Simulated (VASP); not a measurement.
**BaO2: band structure with AM05**

BaO2:

```
Ba O
1.0
    -1.90080    1.90080    3.38930
     1.90080   -1.90080    3.38930
     1.90080    1.90080   -3.38930
Ba O
1 2
Direct
  0.00000 0.00000 0.00000
  0.60930 0.60930 0.00000
  0.39070 0.39070 0.00000
```

| Quantity | Value |
| --- | --- |
| Program | VASP 6.6.1 |
| Task | band structure |
| Functional | AM05 |
| Potentials or basis | VASP PAW PBE potentials, release 64 (Ba_sv, O) |
| Cutoff | 520 eV |
| k mesh | 10 × 10 × 10 |
| Occupations | fermi-dirac, width 0.05 eV |
| Spin | no spin polarisation |
| Further INCAR settings | ALGO = Fast; EDIFF = 1e-06 |

```json
{
 "Pressure": "1.5 GPa",
 "Largest force": "0.176 eV/Å",
 "Band gap on the k mesh": "2.09 eV, direct",
 "Band gap along the path": "2.09 eV, direct"
}
```

Forces on the atoms (eV/Å):
```
Ba   0.000  0.000  0.000
O    0.000  0.000 -0.176
O    0.000  0.000  0.176
```

Levels at the corners of the path, in eV from the valence-band top:
```tsv
point	band 9	band 10	band 11	band 12	band 13	band 14
Γ	-3.52	-1.20	-1.20	3.25	4.60	5.10
X	-3.16	-2.33	-0.25	4.82	6.35	6.52
X	-3.16	-2.33	-0.25	4.82	6.35	6.52
Y	-3.33	-1.58	-0.19	4.70	5.97	6.74
Y	-3.33	-1.58	-0.19	4.70	5.97	6.74
S	-4.36	-0.28	-0.17	4.48	4.48	5.62
S	-4.36	-0.28	-0.17	4.48	4.48	5.62
Γ	-3.52	-1.20	-1.20	3.25	4.60	5.10
Γ	-3.52	-1.20	-1.20	3.25	4.60	5.10
Z	-3.51	0.00	0.00	2.09	4.33	5.88
Z	-3.51	0.00	0.00	2.09	4.33	5.88
S1	-4.36	-0.28	-0.17	4.48	4.48	5.62
S1	-4.36	-0.28	-0.17	4.48	4.48	5.62
N	-4.66	-0.46	-0.33	3.06	4.94	5.97
N	-4.66	-0.46	-0.33	3.06	4.94	5.97
P	-3.29	-1.21	-1.21	3.43	6.50	6.50
P	-3.29	-1.21	-1.21	3.43	6.50	6.50
Y1	-3.33	-1.58	-0.19	4.70	5.97	6.74
Y1	-3.33	-1.58	-0.19	4.70	5.97	6.74
Z	-3.51	0.00	0.00	2.09	4.33	5.88
X	-3.16	-2.33	-0.25	4.82	6.35	6.52
P	-3.29	-1.21	-1.21	3.43	6.50	6.50
```

Wall time 3.4 min on 1 thread of AMD EPYC 7R13 Processor (Zen 3) (shared host), peak memory 0.24 GiB.

Caveat: the PAW data sets were made with another functional, which shifts forces and pressure a little; spin-orbit coupling is left out, which moves the levels of the heavy elements. As with any semilocal functional, this AM05 gap is likely too small.
